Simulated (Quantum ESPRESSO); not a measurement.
Runs of Quantum ESPRESSO 7.5 on HfPbO3. It takes space group Pm-3m (No. 221, cubic). Conventional cell: a = 4.155 Å, b = 4.155 Å, c = 4.155 Å, α = 90.00°, β = 90.00°, γ = 90.00°. Pb (site symmetry m-3m) is surrounded by 12 O at 2.94 Å. Hf (site symmetry m-3m) is surrounded by 6 O at 2.08 Å. Around O (site symmetry 4/mmm) lie 2 Hf at 2.08 Å. The cell comes from a database or a generator and needn't be the stable form of this composition.

```tsv
task	level	potentials or basis	U	cell	k mesh	hubbard projectors	mixing beta	form of the LDA correlation	gap on the mesh (eV)	pressure (GPa)
single point	PBEsol+U	GBRV 1.5 PBEsol	Hf d U = 3 eV	as given	7 × 7 × 7	ortho-atomic	0.3	-	(a)	-3.3
single point	PBEsol+U	GBRV 1.5 PBEsol	Hf d U = 2 eV	as given	7 × 7 × 7	ortho-atomic	0.3	-	2.59	-4.0
single point	PBEsol+U	GBRV 1.5 PBEsol	Hf d U = 4 eV	as given	7 × 7 × 7	ortho-atomic	0.3	-	2.56	-2.5
band structure	LDA	GBRV 1.5 LDA	-	as given	7 × 7 × 7	-	0.5	PZ81	2.59	-9.6
single point	PBEsol+U	GBRV 1.5 PBEsol	Hf d U = 1 eV	as given	7 × 7 × 7	ortho-atomic	0.3	-	2.60	-4.7
single point	PBEsol+U	GBRV 1.5 PBEsol	Hf d U = 8 eV	as given	7 × 7 × 7	ortho-atomic	0.3	-	(c)	(b)
phonons	PBEsol	GBRV 1.5 PBEsol	-	relaxed	4 × 4 × 4, shifted	-	0.5	-	-	0.0
```

Alike in all rows: no spin polarisation; cutoff (eV) 612; smearing fermi-dirac 0.05 eV.

Question: Fill in the values left out.

Answer: (a) 2.57; (b) 0.8; (c) 2.50.

Caveats: spin-orbit coupling is left out, which as a rule narrows the gap of such compounds by several tenths of an eV (some runs); an odd mesh through Γ misses points on the zone boundary, where band edges often lie (some runs); some levels on the path didn't converge (some runs); the mesh misses the band edges, which the band path finds closer together (some runs); some modes are imaginary (some runs).

A k mesh can miss the band edges, and the runs leave out spin-orbit coupling on Hf, Pb.

Not every run made on this cell is shown here.

Wall time of the runs: PBEsol+U single point (5 runs, 5 atoms), 34 to 42 s each on 2 MPI ranks of AMD EPYC 7R43 (Zen 3); LDA band structure (5 atoms), 2.6 min on 2 MPI ranks of Intel Xeon Platinum 8259CL (Skylake/Cascade Lake); PBEsol phonon run, 17 min on one thread of AMD EPYC 7R43 (Zen 3). Each time covers all that its run computed. The hosts were shared with other jobs, which can slow a run.
